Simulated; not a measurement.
Ca₂AsI (started from an entry of an open crystallographic database), relaxed with r2SCAN in a PAW code. It is trigonal, R-3m (No. 166); conventional cell a = 4.383 Å, c = 22.372 Å, 31.02 Å³ an atom. Ca has 3 As at 2.91 Å and 3 I at 3.41 Å; As has 6 Ca at 2.91 Å; I has 6 Ca at 3.41 Å.

The axes x, y and z are those of this cell:
```
CELL_PARAMETERS angstrom
2.19170 1.26538 7.45736
-2.19170 1.26538 7.45736
0.00000 -2.53075 7.45736
ATOMIC_POSITIONS crystal
Ca 0.23114 0.23114 0.23114
Ca 0.76886 0.76886 0.76886
As 0.50000 0.50000 0.50000
I 0.00000 0.00000 0.00000
```

Unstrained: With PBE the valence top lies at Γ and the conduction bottom at F, 1.544 eV higher; the smallest vertical gap, at F, is 1.845 eV. r2SCAN gives an indirect gap of 1.882 eV, from Γ to F; the least direct gap is 2.192 eV at F. Meshes: PBE 8×8×8, r2SCAN 8×8×8. Strains are changes of length per length. After each strain the atoms were relaxed again with r2SCAN within the symmetry that the strain leaves, so tilts or polar shifts that break it weren't tested; points keep the names that they have in the unstrained zone. The values are computed, spin-unpolarised, and not measurements.

Q: Apply uniaxial -4.31 % along y, other directions held. How far does the gap move, against the unstrained cell?

A: PBE: the gap goes from 1.544 to 1.265 eV (-0.279 eV); with r2SCAN the top three valence levels at Γ, grouped 2+1 from the top over 568 meV, become 1+1+1 over 865 meV. r2SCAN: the gap goes from 1.882 to 1.588 eV (-0.294 eV). The r2SCAN energy rises by 13.7 meV an atom.

No spin-orbit coupling is included; it can move band edges with weight on the heavy atoms by tenths of an eV.

The splittings at Γ are without spin-orbit coupling, which regroups them where it is of like size or larger.

Wall-clock times with 4 atoms in the input: PBE band structure, 9.8 s on 2 threads; PBE relaxation, 12 s on 2 threads; PBE single point, 18 s on 4 threads; r2SCAN relaxation, 26 s on 2 threads; r2SCAN single point (2 runs), 13 to 42 s each on 2 to 4 threads. They ran on Arm Neoverse N1 (where recorded). Launch command of the longest: `dft run input.yaml --threads 4 --pin off --max-ram 3686MiB --backend cpu --events-out ev --progress --plain --runs-dir out`. Each time covers all that its run computed. Some hosts were shared with other jobs. The program was a development build.
